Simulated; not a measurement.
## Ba: frozen-core PAW against all-electron methods

```
Ba
1.0
     2.31308   -4.01116    0.00000
     2.31308    4.01116    0.00000
     0.00000    0.00000    7.29468
Ba
2
Direct
  0.66709 0.33291 0.25000
  0.33291 0.66709 0.75000
```

Atom numbers follow the list: Ba1, Ba2.

The cell is the one relaxed in the Materials Project (mp-56), not relaxed further here; entries there can be hypothetical.

Spin–orbit coupling is left out, though it moves levels of the heavy atoms by tenths of an eV or more.

All numbers are computed: DFT, r2SCAN, PAW with the program's default frozen-core files, scalar-relativistic; DFT, r2SCAN, all-electron LAPW, scalar-relativistic.

For PAW: a Γ-centred 9×9×5 k mesh, Fermi–Dirac smearing of 0.05 eV, cutoff 500 eV, no spin polarisation; the PAW files were made with PBE, and the program remakes their frozen cores for this functional. LAPW targets a basis error of 0.5 meV/atom. The runs share mesh, smearing and spin set-up. Plane-wave (PAW) pressures include the program's estimate of the Pulay term.

Stress and pressure are positive in compression.

Levels count from the Fermi level.

PAW results:

```csv
quantity,PAW
pressure (GPa),-0.16
stress xx (GPa),-0.43
stress yy (GPa),-0.46
stress zz (GPa),0.40
highest filled level at A0 (eV),-14.688
lowest empty level at A0 (eV),0.142
highest filled level at Y (eV),-0.144
lowest empty level at Y (eV),0.341
highest filled level at Γ (eV),-0.879
lowest empty level at Γ (eV),0.948
```

Q: What does all-electron LAPW give for the same quantities?

A: 
```json
{"quantity": "pressure (GPa)", "LAPW": "-0.16"}
{"quantity": "stress xx (GPa)", "LAPW": "-0.43"}
{"quantity": "stress yy (GPa)", "LAPW": "-0.46"}
{"quantity": "stress zz (GPa)", "LAPW": "0.40"}
{"quantity": "highest filled level at A0 (eV)", "LAPW": "-14.685"}
{"quantity": "lowest empty level at A0 (eV)", "LAPW": "0.142"}
{"quantity": "highest filled level at Y (eV)", "LAPW": "-0.144"}
{"quantity": "lowest empty level at Y (eV)", "LAPW": "0.341"}
{"quantity": "highest filled level at Γ (eV)", "LAPW": "-0.880"}
{"quantity": "lowest empty level at Γ (eV)", "LAPW": "0.948"}
```

Cost: of two timed runs behind this (inputs of 2 atoms), the shorter took 22 s of wall time and the longer 40 s, on one thread (processor not recorded). Launch command: `dft run input.yaml --threads 1 --pin off --max-ram 2048MiB --backend cpu --events-out ev --progress --plain --runs-dir out`. The program was a development build.
